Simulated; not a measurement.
**Sr-87 NMR of the central transition in Sr₂LiCBr₃N₂**

Cell: a Materials Project structure (computed, not necessarily an observed phase).

```
CELL_PARAMETERS angstrom
0.00000 7.38114 7.38114
7.38114 0.00000 7.38114
7.38114 7.38114 0.00000
ATOMIC_POSITIONS crystal
Li 0.12500 0.12500 0.12500
Li 0.12500 0.12500 0.62500
Li 0.62500 0.12500 0.12500
Li 0.12500 0.62500 0.12500
Sr 0.78916 0.40361 0.40361
Sr 0.46084 0.84639 0.84639
Sr 0.84639 0.84639 0.84639
Sr 0.40361 0.40361 0.78916
Sr 0.84639 0.84639 0.46084
Sr 0.84639 0.46084 0.84639
Sr 0.40361 0.40361 0.40361
Sr 0.40361 0.78916 0.40361
C 0.12500 0.62500 0.62500
C 0.62500 0.12500 0.62500
C 0.62500 0.62500 0.12500
C 0.62500 0.62500 0.62500
Br 0.05405 0.44594 0.44594
Br 0.80405 0.19595 0.19595
Br 0.44594 0.05405 0.05405
Br 0.80405 0.80405 0.19595
Br 0.05405 0.44594 0.05405
Br 0.44594 0.05405 0.44594
Br 0.19595 0.80405 0.80405
Br 0.19595 0.19595 0.80405
Br 0.80405 0.19595 0.80405
Br 0.44594 0.44594 0.05405
Br 0.19595 0.80405 0.19595
Br 0.05405 0.05405 0.44594
N 0.26984 0.57672 0.57672
N 0.67328 0.67328 0.98016
N 0.67328 0.98016 0.67328
N 0.57672 0.57672 0.57672
N 0.57672 0.26984 0.57672
N 0.98016 0.67328 0.67328
N 0.57672 0.57672 0.26984
N 0.67328 0.67328 0.67328
```

Atoms are numbered from 1 in the order listed; like atoms form one site, named after its first atom.

All values are calculated (DFT, PBE, plane waves and PAW, scalar-relativistic, 420 eV cutoff, Γ-centred 4×4×4 k-points, Fermi–Dirac smearing 0.02 eV), not measured.

Sr-87 has I = 9/2 and Q = 305.0 mb (Pyykkö 2018); at 21.1 T its Larmor frequency is ν₀ = 39.1 MHz. Only the quadrupole interaction is simulated: positions count from each site's isotropic chemical shift, and shift anisotropy, dipolar and J coupling are left out.

Simulated pattern of one Sr site (static powder, Gaussian broadening 10 kHz):

| offset (kHz) | height |
| --- | --- |
| -177.6 | 1 |
| -165.3 | 83 |
| -152.9 | 100 |
| -140.6 | 63 |
| -128.3 | 51 |
| -115.9 | 44 |
| -103.6 | 40 |
| -91.3 | 38 |
| -78.9 | 36 |
| -66.6 | 35 |
| -54.2 | 33 |
| -41.9 | 33 |
| -29.6 | 32 |
| -17.2 | 32 |
| -4.9 | 31 |
| 7.4 | 26 |
| 19.8 | 27 |
| 32.1 | 29 |
| 44.5 | 31 |
| 56.8 | 36 |
| 69.1 | 44 |
| 81.5 | 71 |
| 93.8 | 59 |
| 106.1 | 1 |

Task: Which |C_Q| and η does the pattern imply?

Result: The pattern spans 255 kHz before broadening and its centre of gravity is at -49.0 kHz, which fixes P_Q; the places of the horns and steps fix η. That gives P_Q = 37.1 MHz, |C_Q| = 37.1 MHz and η = 0.00. The sign of C_Q can't be read from the pattern.

An axis of threefold or higher order runs through Sr, so V_zz lies along it and η is zero.

Without spin–orbit coupling (the program notes it for Sr) the gradients can shift by some per cent, and by up to a factor of two, as the program warns.

The run took 2.4 min of wall time (2.4 min of CPU time) and 1.6 GiB at its peak, on 1 thread of Arm Neoverse V2 (aarch64; 8 cores open to the job, memory cap 2.5 GiB, no GPU), a shared host with a load of 0.7 a core.
